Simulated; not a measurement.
TaS2 under changes of volume

One of the cells (20.351 Å³/atom); the others are scaled copies at fixed shape and fractional positions:

```
Ta S
1.0
     1.66881    0.96349    6.32841
    -1.66881    0.96349    6.32841
     0.00000   -1.92698    6.32841
Ta S
1 2
Direct
  0.16675 0.16675 0.16675
  0.41845 0.41845 0.41845
  0.58181 0.58181 0.58181
```

Measurements of this composition are mostly on another form, of space group No. 194.

```yaml
Program: an electronic-structure code
Functional: PBEsol
Potentials_or_basis: all-electron LAPW, scalar-relativistic
Cutoff: 246 eV (chosen from the basis error)
Basis_error_allowed: 0.002 eV/atom
k_mesh: 9 × 9 × 9
Occupations: fermi-dirac, width 0.05 eV
Spin: no spin polarisation
```

```csv
volume (Å³/atom),energy over the lowest point (meV/atom),pressure (GPa),largest force (eV/Å)
19.130,13.37,5.7,0.931
19.537,?,?,?
19.944,0.00,-0.2,0.229
20.351,3.82,-2.7,0.089
20.758,13.70,-5.0,0.378
21.165,29.05,-7.0,0.645
21.572,49.30,-8.8,0.894
```

Problem. What does the run at 19.537 Å³/atom give?

Solution. Energy over the lowest point 2.93 meV/atom; pressure 2.6 GPa; largest force 0.566 eV/Å.

Worked out: A Birch-Murnaghan fit of order 3 (a polynomial in V^(-2/3)) to the other rows has its minimum at 19.91 Å³/atom with B0 = V·E''(V) = 131 GPa and B' = 4.2 at fixed shape and positions, which overstates the stiffness. It gives 2.93 meV/atom at 19.537 Å³/atom, against the run's 2.93, and -dE/dV = 2.6 GPa, against 2.6.

Energies are extrapolated to zero smearing.

Time and hardware: 7 timed runs behind this (PBEsol single point; inputs of 3 atoms) needed 43 to 50 s of wall time each (median 47 s), on 2 threads of Intel Xeon Platinum 8375C (Ice Lake). Launch command: `dft run input.yaml --threads 2 --pin off --max-ram 6144MiB --backend cpu --events-out ev --progress --plain --runs-dir out`. The hosts were shared, and the program was a development build.
